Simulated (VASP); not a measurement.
CsO2, 6 atoms in the cell. The structure is tetragonal, space group I4/mmm (No. 139). The conventional cell has a = 4.464 Å, b = 4.464 Å, c = 7.348 Å, α = 90.00°, β = 90.00°, γ = 90.00°. Around Cs (site symmetry 4/mmm) lie 10 O at 3.00 to 3.23 Å. Around O (site symmetry 4mm) lie 1 O at 1.34 Å.  The cell isn't the ideal one: the same crystal in its conventional cell.

* Program: VASP 6.6.1
* Task: single point
* Functional: PBE
* Potentials or basis: VASP PAW PBE potentials, release 64 (Cs_sv, O)
* Cutoff: 520 eV
* k mesh: 8 × 8 × 6
* Occupations: gaussian, width 0.1 eV
* Spin: no spin polarisation
* Dipole correction: no
* Further INCAR settings: ALGO = Fast; EDIFF = 1e-07; NBANDS = 30

Potentials or basis: VASP PAW PBE potentials, release 64 (Cs_sv, O).

Command:

```console
$ cat potpaw_PBE.64/Cs_sv/POTCAR potpaw_PBE.64/O/POTCAR > POTCAR
$ mpirun -np 1 vasp_std > vasp.out
```

Hardware: 1 thread of Intel(R) Xeon(R) Platinum 8488C (Sapphire Rapids), on a shared host.

Q: How long does it take, and how much memory?

A: It took 2.7 min on 1 thread of Intel(R) Xeon(R) Platinum 8488C (Sapphire Rapids), on a shared host, peak memory 0.38 GiB. Counts: scf iterations 16, k points 60.
